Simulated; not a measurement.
**Compressing Li₃Sb: a fit and a missing row**

Li₃Sb, Fm-3m, a = 6.381 Å. The structure is a COD entry; whether it is the stable form wasn't checked. The program: LDA, PAW, 420 eV, Γ-centred 8×8×8 mesh on 4 atoms, Gaussian smearing 0.02 eV; no spin polarisation. Symmetry fixes shape and atoms, so the cell is only scaled; pressure is positive in compression.

| V (Å³/atom) | P (GPa) |
| --- | --- |
| 15.263 | 2.58 |
| 15.750 | ? |
| 16.237 | 0.00 |
| 16.724 | -1.04 |
| 17.211 | -1.93 |

Problem. Take V0 = 16.237 Å³/atom, fit the third-order Birch–Murnaghan form to the other rows, and predict the missing pressure.

Solution. With the Eulerian strain f = ½[(V0/V)^(2/3) − 1] and y = P/[3f(1 + 2f)^(5/2)], the form is the line y = B0 + 1.5 B0 (B0′ − 4) f. Rows (f, y): 0.02105, 36.9; -0.00975, 37.3; -0.01905, 37.2. Means f = -0.002583, y = 37.133; Σ(Δf)² = 0.0008810, ΣΔfΔy = -0.007807; the slope is their ratio. y = 37.11 − 8.861 f GPa, so B0 = 37.1 GPa and B0′ = 4 + 2 × (-8.861)/(3 × 37.11) = 3.84. At V = 15.750, f = 0.01025, y = 37.02 and P = 1.20 GPa. The run gave 1.19 GPa, so the fit is 0.01 GPa too high, a small miss on the scale of the series.

Cost: 5 runs of about 0.42 core-minutes in all, on Intel Xeon Processor @ 2.50GHz (Skylake/Cascade Lake) (shared hosts).